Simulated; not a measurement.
# GeBr4: gradients and densities at the nuclei, part 3 of 3

What field gradients would nuclear probes meet in GeBr4? The gradients are computed first, then checked by further runs. The cell is a computed entry of the Materials Project. Planned: a single point, then r2SCAN, then a check of preconditioner.

DFT, PBE, plane-wave PAW, default files, scalar-relativistic, as far as a step names no other.

### Step 4. Trying other settings (scf.mixing.preconditioner = ldos)

The input, input.yaml:

```yaml
crystal:
  lattice:
    - [10.4263008847, 0.0, 0.0]
    - [0.0, 6.88393736, 0.0]
    - [-2.3490439748, 0.0, 10.3626178718]
  atoms:
    - { symbol: Ge, position: [0.2503571, 0.0714581, 0.14157311] }
    - { symbol: Ge, position: [0.2503571, 0.4285419, 0.64157311] }
    - { symbol: Ge, position: [0.7496429, 0.5714581, 0.35842689] }
    - { symbol: Ge, position: [0.7496429, 0.9285419, 0.85842689] }
    - { symbol: Br, position: [0.42824346, 0.06709768, 0.31132751] }
    - { symbol: Br, position: [0.42824346, 0.43290232, 0.81132751] }
    - { symbol: Br, position: [0.69843692, 0.08670397, 0.029463] }
    - { symbol: Br, position: [0.57175654, 0.56709768, 0.18867249] }
    - { symbol: Br, position: [0.80727053, 0.61479625, 0.91395729] }
    - { symbol: Br, position: [0.57175654, 0.93290232, 0.68867249] }
    - { symbol: Br, position: [0.07764852, 0.58184567, 0.69895299] }
    - { symbol: Br, position: [0.19272947, 0.11479625, 0.58604271] }
    - { symbol: Br, position: [0.69843692, 0.41329603, 0.529463] }
    - { symbol: Br, position: [0.19272947, 0.38520375, 0.08604271] }
    - { symbol: Br, position: [0.80727053, 0.88520375, 0.41395729] }
    - { symbol: Br, position: [0.92235148, 0.41815433, 0.30104701] }
    - { symbol: Br, position: [0.07764852, 0.91815433, 0.19895299] }
    - { symbol: Br, position: [0.92235148, 0.08184567, 0.80104701] }
    - { symbol: Br, position: [0.30156308, 0.91329603, 0.970537] }
    - { symbol: Br, position: [0.30156308, 0.58670397, 0.470537] }
kpoints:
  mp_grid: { grid: [3, 4, 3] }
scf:
  occupations: { method: fermi_dirac, width: 0.02 }
  mixing: { preconditioner: ldos }
hamiltonian:
  xc: pbe
  pseudopotentials: { kind: paw }
output:
  forces: true
  stress: true
  populations: true
  efg:
    quadrupole_moments_barn: { Ge: -0.196, Br: 0.2579 }
    contact_densities: true
  write_density: true
  write_potential: true
  elf: true
  volumetric_format: npy
```

On the command line:

```console
dft run input.yaml --threads 1 --pin off --max-ram 3072MiB --backend cpu --events-out ev --progress --plain --runs-dir out
```

The program printed:

```text
Warning: RAYON_NUM_THREADS=1 ignored (pool sized by the plan → 1); use --threads N
Engine: dft, aarch64-unknown-linux-gnu
Pseudopotentials: kind: paw
Pseudopotential: Ge, paw, valence charge 14, recommended cutoff 420 eV (normal), Ge.paw
Pseudopotential: Br, paw, valence charge 7, recommended cutoff 420 eV (normal), Br.paw
Functional definition: PBE
  parameter kappa = 0.804
  parameter beta = 0.06672455060314922
  exchange = pbe_x(kappa = kappa, mu = beta*pi^2/3)
  correlation = pbe_c(beta = beta)
Crystal: 20 atoms, lattice volume = 743.767 Å³
Basis set: ecut = 420 eV, 14547 PW (Γ), exchange–correlation on 144×96×144 points (8 copies of the dense FFT grid, shifted against one another)
Bands: 104, of which v1, the nominal top of the filled ones, is band 84 counted from 1 (83 counted from 0)
Symmetry: 4 space group operations
Space group: P21/c (ITA 14), of the structure as read, at distance tolerance 9.1e-5 Å
k-points: 15 of 36
Non-local potential: Ge, projectors of the file, l = 0: 2, l = 1: 2, l = 2: 3, l = 3: 1
Non-local potential: Br, projectors of the file, l = 0: 2, l = 1: 2, l = 2: 2
PAW form: soft (Blöchl's): semilocal exchange-correlation on the pseudo side does not see the compensation charge
PAW one-centre angular grid: Ge, 590 points (default); XC on 64 Gauss nodes
PAW one-centre angular grid: Br, 110 points (default); XC on 64 Gauss nodes
Initial density: superposition of atomic densities (neutral atoms: chi_scale 0, normalization atom), corrected by the library's trained network
Initial wavefunctions: pseudopotential atomic-orbital guess
Functional: x = pbe(κ = 0.804, μ = 0.2195149727645171), c = pbe(β = 0.06672455060314922)
SCF iter   1: F=—  HF=-61723.149569 eV  |F-HF|=—  |Δ(HF+E_count)|=         —  Δρ=8.72e-4  dr2=6.62e-3  ethr=1.77e-3  ⟨swp⟩=7.0  Hψ=6871  notcnv=0  defer=40
SCF iter   2: F=—  HF=-61723.174603 eV  |F-HF|=—  |Δ(HF+E_count)|=   2.50e-2  Δρ=1.06e-3  dr2=2.65e-2  ethr=3.94e-6  ⟨swp⟩=3.0  Hψ=3875  notcnv=0  defer=240
SCF iter   3: F=—  HF=-61723.167033 eV  |F-HF|=—  |Δ(HF+E_count)|=   7.57e-3  Δρ=3.92e-4  dr2=1.31e-3  ethr=3.94e-6  ⟨swp⟩=3.0  Hψ=2492  notcnv=0  defer=240
SCF iter   4: F=—  HF=-61723.166631 eV  |F-HF|=—  |Δ(HF+E_count)|=   4.02e-4  Δρ=1.62e-4  dr2=4.39e-4  ethr=7.78e-7  ⟨swp⟩=2.0  Hψ=2580  notcnv=0  defer=240
SCF iter   5: F=—  HF=-61723.166552 eV  |F-HF|=—  |Δ(HF+E_count)|=   7.87e-5  Δρ=6.62e-5  dr2=1.17e-4  ethr=2.61e-7  ⟨swp⟩=2.0  Hψ=2040  notcnv=0  defer=240
SCF iter   6: F=—  HF=-61723.166532 eV  |F-HF|=—  |Δ(HF+E_count)|=   2.02e-5  Δρ=2.74e-5  dr2=1.89e-5  ethr=6.94e-8  ⟨swp⟩=2.0  Hψ=2040  notcnv=0  defer=240
SCF iter   7: F=—  HF=-61723.166945 eV  |F-HF|=—  |Δ(HF+E_count)|=   4.13e-4  Δρ=1.06e-5  dr2=1.95e-6  ethr=1.13e-8  ⟨swp⟩=2.0  Hψ=1978  notcnv=0  defer=240
SCF iter   8: F=-61723.166945 eV  HF=-61723.166945 eV  |F-HF|=5.20e-8  |Δ(HF+E_count)|=   5.93e-7  Δρ=2.31e-6  dr2=7.73e-8  ethr=5.95e-11  ⟨swp⟩=19.0  Hψ=14525  notcnv=0
SCF 1 converged in 8 iterations: F = -61723.166945 eV  dr2 = 7.73e-8
SCF converged after 8 iterations
Free energy (F): -61723.166945 eV
Harris-Foulkes:  -61723.166945 eV  (|F-HF|=5.20e-8)
Internal energy: -61723.166945 eV  (E = F + TS)
E sigma→0 (E₀):  -61723.166945 eV
Fermi energy:    1.846721 eV
--- Per-component energies (eV) ---
  E_band       = -1514.214357
  E_kinetic    = 2565.025430
  E_local      = -18345.812390  (includes V_loc(G=0)·N_el)
  E_nonlocal   = 2811.909741
  E_hartree    = 7403.296492
  E_xc         = -4518.753739
  E_vxc        = -1895.319541  (∫ρ·V_xc dr)
  E_paw        = -44038.912352  (= ΣΔE_a)
  E_vpaw       = -1456.631647  (= ΣTr[D̂ρ^β])
  E_aug_tail   = 0.001069  (compensation charges beyond the density's cutoff)
  E_ewald      = -7599.921196
  E_smearing   = -0.000000  (= −TS)
  E_closure    = 0.000000  (closes the sum)
  Σ components = -61723.166945   (vs F -61723.166945, Δ=0.00e0)
--- Forces (eV/Å), atoms counted from 1 ---
  atom   1  Ge     0.00848901     0.00597627     0.01122390
  atom   2  Ge     0.00848901    -0.00597627     0.01122390
  atom   3  Ge    -0.00848901     0.00597627    -0.01122390
  atom   4  Ge    -0.00848901    -0.00597627    -0.01122390
  atom   5  Br     0.18579781    -0.00174805     0.22850212
  atom   6  Br     0.18579781     0.00174805     0.22850212
  atom   7  Br    -0.13423929     0.14501508     0.24536730
  atom   8  Br    -0.18579781    -0.00174805    -0.22850212
  atom   9  Br     0.05970163    -0.29000745     0.07319782
  atom  10  Br    -0.18579781     0.00174805    -0.22850212
  atom  11  Br    -0.25759913     0.14422338     0.09220996
  atom  12  Br    -0.05970163    -0.29000745    -0.07319782
  atom  13  Br    -0.13423929    -0.14501508     0.24536730
  atom  14  Br    -0.05970163     0.29000745    -0.07319782
  atom  15  Br     0.05970163     0.29000745     0.07319782
  atom  16  Br     0.25759913    -0.14422338    -0.09220996
  atom  17  Br    -0.25759913    -0.14422338     0.09220996
  atom  18  Br     0.25759913     0.14422338    -0.09220996
  atom  19  Br     0.13423929    -0.14501508    -0.24536730
  atom  20  Br     0.13423929     0.14501508    -0.24536730
  max |Σ_I F_I| component: 5.55e-17 eV/Å
--- Stress (GPa, compression-positive) ---
        1.443594       0.000000      -0.014811
        0.000000       1.438224       0.000000
       -0.014811       0.000000       1.435958
  P = ⅓ Tr σ = 1.4393 GPa (14.393 kbar)
--- PAW observables at the nuclei: V_zz in 10²¹ V/m², potentials from the cell's mean, atoms counted from 1 ---
  atom   1  Ge V_zz =    -0.152127   η = 0.4087   by run symmetry: allowed   C_q = +0.7210 MHz
            electrostatic potential = -4313.899826 V   contact ρ = 210238.847801 e/Å³
  atom   2  Ge V_zz =    -0.152127   η = 0.4087   by run symmetry: allowed   C_q = +0.7210 MHz
            electrostatic potential = -4313.899826 V   contact ρ = 210238.847801 e/Å³
  atom   3  Ge V_zz =    -0.152127   η = 0.4087   by run symmetry: allowed   C_q = +0.7210 MHz
            electrostatic potential = -4313.899826 V   contact ρ = 210238.847801 e/Å³
  atom   4  Ge V_zz =    -0.152127   η = 0.4087   by run symmetry: allowed   C_q = +0.7210 MHz
            electrostatic potential = -4313.899826 V   contact ρ = 210238.847801 e/Å³
  atom   5  Br V_zz =   +59.365983   η = 0.0249   by run symmetry: allowed   C_q = +370.2059 MHz
            electrostatic potential = -4903.309705 V   contact ρ = 293247.769809 e/Å³
  atom   6  Br V_zz =   +59.365983   η = 0.0249   by run symmetry: allowed   C_q = +370.2059 MHz
            electrostatic potential = -4903.309705 V   contact ρ = 293247.769809 e/Å³
  atom   7  Br V_zz =   +59.280829   η = 0.0227   by run symmetry: allowed   C_q = +369.6749 MHz
            electrostatic potential = -4903.310799 V   contact ρ = 293247.855174 e/Å³
  atom   8  Br V_zz =   +59.365983   η = 0.0249   by run symmetry: allowed   C_q = +370.2059 MHz
            electrostatic potential = -4903.309705 V   contact ρ = 293247.769809 e/Å³
  atom   9  Br V_zz =   +59.042693   η = 0.0104   by run symmetry: allowed   C_q = +368.1899 MHz
            electrostatic potential = -4903.286047 V   contact ρ = 293247.852801 e/Å³
  atom  10  Br V_zz =   +59.365983   η = 0.0249   by run symmetry: allowed   C_q = +370.2059 MHz
            electrostatic potential = -4903.309705 V   contact ρ = 293247.769809 e/Å³
  atom  11  Br V_zz =   +58.667172   η = 0.0127   by run symmetry: allowed   C_q = +365.8482 MHz
            electrostatic potential = -4903.293862 V   contact ρ = 293247.958298 e/Å³
  atom  12  Br V_zz =   +59.042693   η = 0.0104   by run symmetry: allowed   C_q = +368.1899 MHz
            electrostatic potential = -4903.286047 V   contact ρ = 293247.852801 e/Å³
  atom  13  Br V_zz =   +59.280829   η = 0.0227   by run symmetry: allowed   C_q = +369.6749 MHz
            electrostatic potential = -4903.310799 V   contact ρ = 293247.855174 e/Å³
  atom  14  Br V_zz =   +59.042693   η = 0.0104   by run symmetry: allowed   C_q = +368.1899 MHz
            electrostatic potential = -4903.286047 V   contact ρ = 293247.852801 e/Å³
  atom  15  Br V_zz =   +59.042693   η = 0.0104   by run symmetry: allowed   C_q = +368.1899 MHz
            electrostatic potential = -4903.286047 V   contact ρ = 293247.852801 e/Å³
  atom  16  Br V_zz =   +58.667172   η = 0.0127   by run symmetry: allowed   C_q = +365.8482 MHz
            electrostatic potential = -4903.293862 V   contact ρ = 293247.958298 e/Å³
  atom  17  Br V_zz =   +58.667172   η = 0.0127   by run symmetry: allowed   C_q = +365.8482 MHz
            electrostatic potential = -4903.293862 V   contact ρ = 293247.958298 e/Å³
  atom  18  Br V_zz =   +58.667172   η = 0.0127   by run symmetry: allowed   C_q = +365.8482 MHz
            electrostatic potential = -4903.293862 V   contact ρ = 293247.958298 e/Å³
  atom  19  Br V_zz =   +59.280829   η = 0.0227   by run symmetry: allowed   C_q = +369.6749 MHz
            electrostatic potential = -4903.310799 V   contact ρ = 293247.855174 e/Å³
  atom  20  Br V_zz =   +59.280829   η = 0.0227   by run symmetry: allowed   C_q = +369.6749 MHz
            electrostatic potential = -4903.310799 V   contact ρ = 293247.855174 e/Å³
--- Band table (eV; the first three rows and the last of 15) ---
  k-point 0: bands = ["-23.8416", "-23.8415", "-23.8415", "-23.8415", "-23.8405", "-23.8405", "-23.8405", "-23.8405", "-23.8404", "-23.8404", "-23.8404", "-23.8404", "-23.7871", "-23.7871", "-23.7871", "-23.7871", "-23.7862", "-23.7862", "-23.7862", "-23.7862", "-13.9783", "-13.8577", "-13.8537", "-13.8345", "-12.9841", "-12.9638", "-12.9605", "-12.9251", "-12.9194", "-12.9029", "-12.8868", "-12.8859", "-12.8812", "-12.8655", "-12.8585", "-12.8554", "-6.7728", "-6.6810", "-6.6698", "-6.6490", "-2.9862", "-2.8721", "-2.8326", "-2.7937", "-2.7911", "-2.7558", "-2.7211", "-2.6873", "-2.6681", "-2.6663", "-2.5783", "-2.4940", "-1.1253", "-1.0885", "-0.9774", "-0.9422", "-0.9397", "-0.8495", "-0.7972", "-0.7484", "-0.7132", "-0.5926", "-0.5206", "-0.4391", "-0.4282", "-0.3999", "-0.3575", "-0.3395", "-0.2778", "-0.2702", "-0.2292", "-0.0829", "-0.0788", "0.0326", "0.0560", "0.0674", "0.1095", "0.1251", "0.1442", "0.1581", "0.1703", "0.2362", "0.2431", "0.2806", "3.3280", "3.5311", "3.6134", "3.6425", "6.0486", "6.1231", "6.1384", "6.1582", "6.2112", "6.3006", "6.3407", "6.4488", "6.4545", "6.5652", "6.6078", "6.6324", "6.9292", "8.2316", "8.4865", "8.5803"]
  k-point 1: bands = ["-23.8416", "-23.8416", "-23.8415", "-23.8415", "-23.8405", "-23.8405", "-23.8405", "-23.8405", "-23.8404", "-23.8404", "-23.8404", "-23.8404", "-23.7871", "-23.7871", "-23.7871", "-23.7871", "-23.7862", "-23.7862", "-23.7862", "-23.7862", "-13.9534", "-13.8965", "-13.8461", "-13.8333", "-12.9746", "-12.9596", "-12.9451", "-12.9156", "-12.9143", "-12.9093", "-12.8906", "-12.8840", "-12.8798", "-12.8758", "-12.8713", "-12.8640", "-6.7508", "-6.7050", "-6.6640", "-6.6534", "-2.9579", "-2.8883", "-2.8558", "-2.8206", "-2.8015", "-2.7502", "-2.7067", "-2.7066", "-2.6491", "-2.6409", "-2.5657", "-2.5283", "-1.0662", "-1.0588", "-1.0279", "-0.9660", "-0.8953", "-0.8480", "-0.7524", "-0.7438", "-0.7063", "-0.5949", "-0.5700", "-0.5124", "-0.4171", "-0.3498", "-0.3170", "-0.2910", "-0.2779", "-0.2080", "-0.1264", "-0.1026", "-0.0762", "-0.0172", "0.0074", "0.0502", "0.0618", "0.1043", "0.1177", "0.1634", "0.1678", "0.1782", "0.2296", "0.2454", "3.4499", "3.5344", "3.6158", "3.6169", "6.0475", "6.0708", "6.1156", "6.1427", "6.2431", "6.3133", "6.3190", "6.3652", "6.3865", "6.5128", "6.6084", "6.7009", "7.2312", "7.8927", "8.4926", "8.7850"]
  k-point 2: bands = ["-23.8416", "-23.8416", "-23.8415", "-23.8415", "-23.8405", "-23.8405", "-23.8405", "-23.8405", "-23.8404", "-23.8404", "-23.8404", "-23.8404", "-23.7871", "-23.7871", "-23.7871", "-23.7871", "-23.7862", "-23.7862", "-23.7862", "-23.7862", "-13.9460", "-13.8452", "-13.8440", "-13.8391", "-12.9718", "-12.9687", "-12.9561", "-12.9395", "-12.9236", "-12.9162", "-12.9111", "-12.9039", "-12.8944", "-12.8647", "-12.8605", "-12.8566", "-6.7382", "-6.6691", "-6.6638", "-6.6455", "-2.9313", "-2.8535", "-2.8270", "-2.7729", "-2.7471", "-2.7332", "-2.7075", "-2.6989", "-2.6425", "-2.6387", "-2.6091", "-2.4948", "-1.1182", "-1.0884", "-1.0787", "-0.9856", "-0.9794", "-0.8742", "-0.7557", "-0.6812", "-0.6485", "-0.6377", "-0.5505", "-0.5198", "-0.5135", "-0.4309", "-0.3441", "-0.2737", "-0.2609", "-0.2416", "-0.1618", "-0.1016", "-0.0363", "-0.0163", "0.0004", "0.0556", "0.0835", "0.0908", "0.1334", "0.1542", "0.1744", "0.2038", "0.2476", "0.2624", "3.4558", "3.5087", "3.5888", "3.6349", "6.0289", "6.1023", "6.1356", "6.2030", "6.2261", "6.2908", "6.3118", "6.3516", "6.4102", "6.4734", "6.5084", "6.5725", "7.1745", "8.3269", "8.5801", "8.6849"]
  k-point 14: bands = ["-23.8416", "-23.8416", "-23.8415", "-23.8415", "-23.8405", "-23.8405", "-23.8405", "-23.8405", "-23.8404", "-23.8404", "-23.8404", "-23.8404", "-23.7871", "-23.7871", "-23.7871", "-23.7871", "-23.7862", "-23.7862", "-23.7862", "-23.7862", "-13.8723", "-13.8723", "-13.8388", "-13.8388", "-12.9877", "-12.9877", "-12.9691", "-12.9691", "-12.9159", "-12.9159", "-12.9104", "-12.9104", "-12.8752", "-12.8752", "-12.8650", "-12.8650", "-6.6732", "-6.6732", "-6.6600", "-6.6600", "-2.8453", "-2.8453", "-2.7686", "-2.7686", "-2.7497", "-2.7497", "-2.6887", "-2.6887", "-2.6064", "-2.6064", "-2.5626", "-2.5626", "-1.0754", "-1.0754", "-1.0299", "-1.0299", "-0.9452", "-0.9452", "-0.7981", "-0.7981", "-0.6952", "-0.6952", "-0.5938", "-0.5938", "-0.4462", "-0.4462", "-0.3662", "-0.3662", "-0.2065", "-0.2065", "-0.1132", "-0.1132", "-0.0440", "-0.0440", "0.0165", "0.0165", "0.0916", "0.0916", "0.1526", "0.1526", "0.2094", "0.2094", "0.2362", "0.2362", "3.5306", "3.5306", "3.6108", "3.6108", "6.0097", "6.0097", "6.0787", "6.0787", "6.2647", "6.2647", "6.3252", "6.3252", "6.3824", "6.3824", "6.4558", "6.4558", "8.1023", "8.1023", "8.5032", "8.5032"]
--- Löwdin populations: 20 sites ---
  site symbol       q [e]
     0     Ge     13.3899
     1     Ge     13.3899
     2     Ge     13.3899
     3     Ge     13.3899
     4     Br      7.0981
     5     Br      7.0981
     6     Br      7.0936
     7     Br      7.0981
     8     Br      7.0962
     9     Br      7.0981
    10     Br      7.0966
    11     Br      7.0962
    12     Br      7.0936
    13     Br      7.0962
    14     Br      7.0962
    15     Br      7.0966
    16     Br      7.0966
    17     Br      7.0966
    18     Br      7.0936
    19     Br      7.0936
  spilling = 0.005374 (of n_electrons = 168.000000)
```

It took 1.7 min on 1 thread of Arm Neoverse V2, shared host; peak memory 1.3 GiB.

The run ends with gap on the mesh 3.00 eV, largest force 0.315 eV/Å, pressure 1.4 GPa.

Against step 2 (V_zz in 10²¹ V/m²):

| site | atoms | V_zz, PBE | V_zz, preconditioner ldos | η, PBE | η, preconditioner ldos |
| --- | --- | --- | --- | --- | --- |
| Ge | 1, 2, 3, … | -0.15 | -0.15 | 0.41 | 0.41 |
| Br5 | 5, 6, 8, … | 59.4 | 59.4 | 0.02 | 0.02 |
| Br7 | 7, 13, 19, … | 59.3 | 59.3 | 0.02 | 0.02 |
| Br9 | 9, 12, 14, … | 59.0 | 59.0 | 0.01 | 0.01 |
| Br11 | 11, 16, 17, … | 58.7 | 58.7 | 0.01 | 0.01 |

The sizes of the gradients above 0.15 moved by less than 0.1 % at any site. The free energy stayed within 0.1 meV/atom.

### Step 5. Spectra that follow from step 2

⁸¹Br (I = 3/2, Q = 257.9 mb) in zero field: pure quadrupole lines, for atoms at rest. Strengths are squared matrix elements for a powder, against the strongest line of the same site.

| site | count | line (MHz) | strength |
| --- | --- | --- | --- |
| Br5 | 4 | 185 | 1.00 |
| Br7 | 4 | 185 | 1.00 |
| Br9 | 4 | 184 | 1.00 |
| Br11 | 4 | 183 | 1.00 |

### Step 6. Summary of results

This closing draws on all 3 parts.

```
                                                quantity                                                                                                           value
                                          state (step 2)                                             gap on the mesh 3.00 eV, largest force 0.315 eV/Å, pressure 1.4 GPa
                        V_zz by site, step 2 (10²¹ V/m²)                                                               Ge -0.15, Br5 59.4, Br7 59.3, Br9 59.0, Br11 58.7
                             largest C_Q in size, step 2                                                                                            370 MHz, ⁸¹Br at Br5
               step 3 (functional r2SCAN) against step 2  0.2 % in the median, 2.4 % at the site that moves most (small gradients counted from 0.15; Ge, -0.15 to -0.16)
step 4 (scf.mixing.preconditioner = ldos) against step 2                                                                                     less than 0.1 % at any site
```

**Reading.** The largest gradient sits at Br5 (1 Ge at 2.28 Å). The atoms are not relaxed at this level (largest force 0.32 eV/Å). Going from PBE to r2SCAN moves the gradients by up to 2.4 % at the worst site (0.2 % in the median). The highest ⁸¹Br quadrupole line lies at 185 MHz, for nuclei at rest; thermal motion mostly lowers such lines a little.

These are semilocal Kohn-Sham gaps, which aren't the measured quantity. Such gaps usually fall short of the measured ones.
